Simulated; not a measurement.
Crystal: LuAs.

```
CELL_PARAMETERS angstrom
0.00000 2.83819 2.83819
2.83819 0.00000 2.83819
2.83819 2.83819 0.00000
ATOMIC_POSITIONS crystal
Lu 0.50000 0.50000 0.50000
As 0.00000 0.00000 0.00000
```

The cell is a database's computed one.

Base run:

| Item | Value |
| --- | --- |
| Program | unnamed code |
| Functional | BLYP |
| Potentials or basis | built-in PAW |
| Cutoff | 420 eV (not typed: the program's choice for these potentials) |
| k mesh | 8 × 8 × 8 |
| Occupations | fermi-dirac, width 0.05 eV |
| Spin | no spin polarisation |

Its results: band gap on the k mesh none (metal or under the smearing width); pressure 4.7 GPa.

Problem. The run is repeated on the same cell with these changes: functional from BLYP to PBEsol. What comes out?

Solution. Band gap on the k mesh none (metal or under the smearing width); pressure -2.8 GPa.

PBEsol binds more tightly than BLYP, so the same cell stands under less pressure.

Caveats: spin-orbit coupling is left out, which moves the levels of the heavy elements; the PAW data sets come from PBE, with cores solved anew for the run's functional, which leaves a small shift of forces and pressure.

Wall times with 2 atoms in the input: PBEsol band structure, 2.9 s; BLYP band structure, 3 s. They ran on 2 threads of Arm Neoverse V1. Launch command: `dft run input.yaml --threads 2 --pin off --max-ram 5632MiB --backend cpu --events-out ev --progress --plain --runs-dir out`. Each time covers all that its run computed. The hosts were shared, and the program was a development build.
